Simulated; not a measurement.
The cell is SrGaGeH (P3m1) from a database structure; cell and atoms were relaxed with r2SCAN. Space group P3m1 (No. 156), trigonal; a = 4.215 Å, c = 4.982 Å in the conventional setting, 19.16 Å³ an atom. Sr is surrounded by 3 H at 2.48 Å and 6 Ge at 3.27–3.71 Å; Ga is surrounded by 1 H at 1.73 Å and 3 Ge at 2.50 Å; Ge is surrounded by 3 Ga at 2.50 Å and 6 Sr at 3.27–3.71 Å; H is surrounded by 1 Ga at 1.73 Å and 3 Sr at 2.48 Å.

```
CELL_PARAMETERS angstrom
4.21457 0.00000 0.00000
-2.10729 3.64993 0.00000
0.00000 0.00000 4.98237
ATOMIC_POSITIONS crystal
Sr 0.33333 0.66667 0.00279
Ga 0.66667 0.33333 0.55798
Ge 0.00000 0.00000 0.44031
H 0.66667 0.33333 0.90452
```

3 runs of the program on this cell differ in the functional (and in the settings that go with it). Levels are in eV from each run's valence top; v1 is the last filled band, c1 the first empty one.

Run A, mean stress +0.3 GPa (compression positive):
```tsv
point	v5	v3	v1	c1	c2	c3
Γ	-11.72	-1.97	-0.53	1.98	4.79	4.79
M	-9.39	-3.90	-0.82	1.63	2.99	4.08
K	-8.80	-4.23	-0.91	2.09	3.91	5.58
A	-11.06	-0.04	0.00	1.90	3.14	3.14
```

Run B, mean stress +1.5 GPa (compression positive):
```tsv
point	v5	v3	v1	c1	c2	c3
Γ	-10.50	-1.77	-0.55	0.76	3.46	3.46
M	-8.44	-3.44	-0.77	0.55	1.72	2.84
K	-7.92	-3.80	-0.84	0.95	2.64	4.11
A	-9.93	-0.05	0.00	0.54	1.89	1.89
```

Run C, mean stress +0.4 GPa (compression positive):
```tsv
point	v5	v3	v1	c1	c2	c3
Γ	-11.57	-1.87	-0.51	1.40	4.14	4.14
M	-9.26	-3.80	-0.78	1.04	2.37	3.46
K	-8.67	-4.11	-0.86	1.49	3.29	4.92
A	-10.92	-0.01	0.00	1.32	2.53	2.53
```

Problem. Match the runs to PBE, HSE06, PBE0.

Solution. A is PBE0, B is PBE, C is HSE06. In order of the gap: PBE 0.54, HSE06 1.04, PBE0 1.63 eV.

The values are computed, spin-unpolarised, and not measurements.

Spin-orbit coupling is left out.

The stress of a hybrid is loosely converged in these runs.

The meshes of the hybrids are coarse, so their gaps aren't converged to the digits shown.

Wall times with 4 atoms in the input: PBE band structure, 17 s; PBE relaxation, 25 s; r2SCAN relaxation, 61 s; PBE0 single point, 2.2 min; HSE06 single point, 2.3 min. They ran on 2 threads of Arm Neoverse V1. Launch command: `dft run input.yaml --threads 2 --pin off --max-ram 2211MiB --backend cpu --events-out ev --progress --plain --runs-dir out`. Each time covers all that its run computed. The hosts were shared, so the times are rough. The program was a development build.
